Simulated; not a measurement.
An 8-atom cell of YO₂H (P2_1/m) from a materials database at its r2SCAN geometry, run at 3 levels of theory. Non-magnetic throughout; all numbers are computed.

The PBE+SOC input:
```yaml
crystal:
  lattice:
    - [4.3031755004, 0.0, 0.0023583723]
    - [0.0, 3.6382143315, 0.0]
    - [-1.9399898431, 0.0, 5.6395610115]
  atoms:
    - { symbol: "Y", position: [0.3318393291, 0.75, 0.6888341021] }
    - { symbol: "Y", position: [0.6681606709, 0.25, 0.3111658979] }
    - { symbol: H, position: [0.0200398615, 0.25, 0.9222698504] }
    - { symbol: H, position: [0.9799601385, 0.75, 0.0777301496] }
    - { symbol: O, position: [0.233947952, 0.25, 0.4492219668] }
    - { symbol: O, position: [0.766052048, 0.75, 0.5507780332] }
    - { symbol: O, position: [0.2497011359, 0.25, 0.9381559963] }
    - { symbol: O, position: [0.7502988641, 0.75, 0.0618440037] }
kpoints:
  mp_grid: { grid: [6, 8, 4] }
  band_path:
    path:
      - [0.0, 0.0, 0.0]
      - [0.0, 0.5, 0.0]
      - [0.0, 0.5, 0.5]
      - [0.0, 0.0, 0.5]
      - [-0.5, 0.0, 0.5]
      - [-0.5, 0.5, 0.5]
      - [-0.5, 0.5, 0.0]
      - [-0.5, 0.0, 0.0]
    npoints: 1
hamiltonian:
  xc: pbe
scf:
  occupations: { method: fixed }
  n_extra_bands: 12
magnetization:
  noncollinear: true
  spin_orbit: true
output:
  forces: true
  stress: true
  eigenvalues: true
```

Main results, then, where recorded, the levels near the gap in eV from the Fermi energy (columns number the bands from 0), one row a point of the path (Γ, Z, D, B, A, E, C₂, Y₂):
```
Crystal: 8 atoms, lattice volume = 88.309 Å³
Symmetry: 4 space group operations + 4 with time reversal
Magnetic group: BNS 11.51 (UNI 58)
```
```
Basis set: ecut = 420 eV, 1719 PW (Γ)
Bands: 60, of which v1, the nominal top of the filled ones, is band 48 counted from 1 (47 counted from 0)
k-points: 70 of 192
Free energy (F): -10011.556051 eV
Fermi energy:    7.526241 eV
--- Forces (eV/Å), atoms counted from 1 ---
  atom   1  Y       0.02504      0.00000    -0.01072
  atom   2  Y     -0.02504      0.00000      0.01072
  atom   3  H     -0.41077      0.00000    -0.02589
  atom   4  H       0.41077      0.00000      0.02589
  atom   5  O       0.01089      0.00000    -0.01248
  atom   6  O     -0.01089      0.00000      0.01248
  atom   7  O       0.37684      0.00000      0.04365
  atom   8  O     -0.37684      0.00000    -0.04365
--- Stress (GPa, compression-positive) ---
        3.631934       0.000000       0.074577
        0.000000       2.268654       0.000000
        0.074578       0.000000       2.313576
  P = ⅓ Tr σ = 2.7381 GPa (27.381 kbar)
```
```tsv
band_42	band_43	band_44	band_45	band_46	band_47	band_48	band_49	band_50	band_51	band_52	band_53
-0.739	-0.739	-0.488	-0.488	-0.063	-0.063	4.242	4.242	4.815	4.815	5.719	5.719
-1.398	-1.398	-0.556	-0.556	-0.556	-0.556	5.069	5.069	5.069	5.069	6.652	6.652
-1.186	-1.186	-0.572	-0.572	-0.572	-0.572	5.238	5.238	5.238	5.238	7.167	7.167
-1.089	-1.089	-0.428	-0.428	0.000	0.000	5.247	5.247	5.465	5.465	6.100	6.100
-1.318	-1.318	-1.085	-1.085	-0.955	-0.955	5.418	5.418	5.664	5.664	5.999	5.999
-0.996	-0.996	-0.793	-0.793	-0.793	-0.793	5.641	5.641	5.641	5.641	6.876	6.876
-0.958	-0.958	-0.619	-0.619	-0.619	-0.619	5.619	5.619	5.619	5.619	6.871	6.871
-1.069	-1.069	-0.789	-0.789	-0.431	-0.431	5.271	5.271	5.608	5.608	6.415	6.415
```

The PBE+SOC gap is indirect, 4.24 eV (B to Γ), below the direct gap of 4.31 eV at Γ.

HSE06. Against the first input these blocks differ (the band path and keys that only write files left aside):
```yaml
kpoints:
  mp_grid: { grid: [4, 4, 4] }
hamiltonian:
  xc: hse06
scf:
  occupations: { method: fixed }
  n_extra_bands: 6
```
(magnetization left out)

```
Basis set: ecut = 420 eV, 1719 PW (Γ)
Bands: 30, of which v1, the nominal top of the filled ones, is band 24 counted from 1 (23 counted from 0)
k-points: 30 of 64
Exchange kernel: α = 0.2500, screened, ω = 0.2079 Å⁻¹, Wigner–Seitz truncation, v(0) = 1036.6701 eV·Å³, q-mesh 4×4×4
hybrid outer 1: dexx = +2.424e-2 eV, tail = 3.06e-5 eV
hybrid outer 2: dexx = +4.401e-7 eV, tail = 9.94e-9 eV, Δε = 1.40e-3 eV, ΔF = 2.20e-3 eV/Å
Free energy (F): -10014.752944 eV
Fermi energy:    6.463494 eV
--- Forces (eV/Å), atoms counted from 1 ---
  atom   1  Y     -0.01534      0.00000    -0.09583
  atom   2  Y       0.01534      0.00000      0.09583
  atom   3  H       0.19734      0.00000      0.02715
  atom   4  H     -0.19734      0.00000    -0.02715
  atom   5  O       0.00856      0.00000      0.06298
  atom   6  O     -0.00856      0.00000    -0.06298
  atom   7  O     -0.09810      0.00000    -0.03351
  atom   8  O       0.09810      0.00000      0.03351
--- Stress (GPa, compression-positive) ---
       -1.280803       0.000000      -0.075737
        0.000000      -0.479746       0.000000
       -0.075737       0.000000      -0.449391
  P = ⅓ Tr σ = -0.7366 GPa (-7.366 kbar)
```
```tsv
band_21	band_22	band_23	band_24	band_25	band_26
-0.848	-0.542	-0.058	5.783	6.378	7.440
-1.489	-0.617	-0.617	6.658	6.658	8.414
-1.285	-0.641	-0.641	6.836	6.836	8.991
-1.285	-0.468	0.000	6.825	7.082	7.843
-1.434	-1.186	-1.097	7.050	7.307	7.680
-1.043	-0.874	-0.874	7.296	7.296	8.649
-1.023	-0.686	-0.686	7.269	7.269	8.637
-1.202	-0.909	-0.513	6.899	7.276	8.156
```

With HSE06 the valence top lies at B and the conduction bottom at Γ, 5.78 eV higher; the smallest vertical gap, at Γ, is 5.84 eV. With the atoms held, the mean pressure is -0.7 GPa (compression positive). (The program warns that its thresholds are loose for a hybrid's stress.)

Question: In the first input these blocks are replaced (the band path and keys that only write files left aside):
```yaml
kpoints:
  mp_grid: { grid: [4, 4, 4] }
hamiltonian:
  xc: pbe0
scf:
  occupations: { method: fixed }
  n_extra_bands: 6
```
(magnetization left out)
What comes out?

Answer:
```
Basis set: ecut = 420 eV, 1719 PW (Γ)
Bands: 30, of which v1, the nominal top of the filled ones, is band 24 counted from 1 (23 counted from 0)
k-points: 30 of 64
hybrid outer 1: dexx = +3.222e-2 eV, tail = 6.07e-5 eV
hybrid outer 2: dexx = +2.077e-6 eV, tail = 1.73e-8 eV, Δε = 3.02e-3 eV, ΔF = 4.55e-3 eV/Å
Free energy (F): -10014.677082 eV
Fermi energy:    6.070143 eV
--- Forces (eV/Å), atoms counted from 1 ---
  atom   1  Y     -0.01734      0.00000    -0.08391
  atom   2  Y       0.01734      0.00000      0.08391
  atom   3  H       0.19002      0.00000      0.02549
  atom   4  H     -0.19002      0.00000    -0.02549
  atom   5  O       0.00700      0.00000      0.05709
  atom   6  O     -0.00700      0.00000    -0.05709
  atom   7  O     -0.09596      0.00000    -0.03230
  atom   8  O       0.09596      0.00000      0.03230
--- Stress (GPa, compression-positive) ---
       -1.269912       0.000000      -0.072440
        0.000000      -0.491093       0.000000
       -0.072441       0.000000      -0.486271
  P = ⅓ Tr σ = -0.7491 GPa (-7.491 kbar)
```
```tsv
band_21	band_22	band_23	band_24	band_25	band_26
-0.853	-0.543	-0.058	6.506	7.130	8.212
-1.502	-0.623	-0.623	7.412	7.412	9.185
-1.297	-0.647	-0.647	7.591	7.591	9.768
-1.295	-0.470	0.000	7.576	7.825	8.618
-1.445	-1.199	-1.105	7.803	8.067	8.441
-1.051	-0.882	-0.882	8.059	8.059	9.423
-1.031	-0.693	-0.693	8.030	8.030	9.411
-1.209	-0.916	-0.514	7.652	8.037	8.924
```
The PBE0 gap is indirect, 6.51 eV (B to Γ), below the direct gap of 6.56 eV at Γ. The mean pressure at these positions is -0.7 GPa, compression counted positive. The stress of a hybrid is loosely converged here.

Small level splittings and stresses of the hybrids carry the error of their coarser meshes.

Totals of different functionals, or with and without spin-orbit coupling, can't be compared.

Only the levels marked +SOC include spin-orbit coupling.

Time and hardware: 6 timed runs behind this (inputs of 8 atoms) took 6.4 to 88 s of wall time each (median 31 s), on 4 threads of Intel Xeon Platinum 8375C (Ice Lake). For example: PBE band structure, 6.4 s; PBE relaxation, 25 s; r2SCAN relaxation, 37 s; HSE06 single point, 86 s; PBE0 single point, 88 s. Launch command: `dft run input.yaml --threads 4 --pin off --max-ram 5529MiB --backend cpu --events-out ev --progress --plain --runs-dir out`. The times give a sense of scale, and aren't a controlled comparison. The hosts were shared with other jobs. The program was a development build.
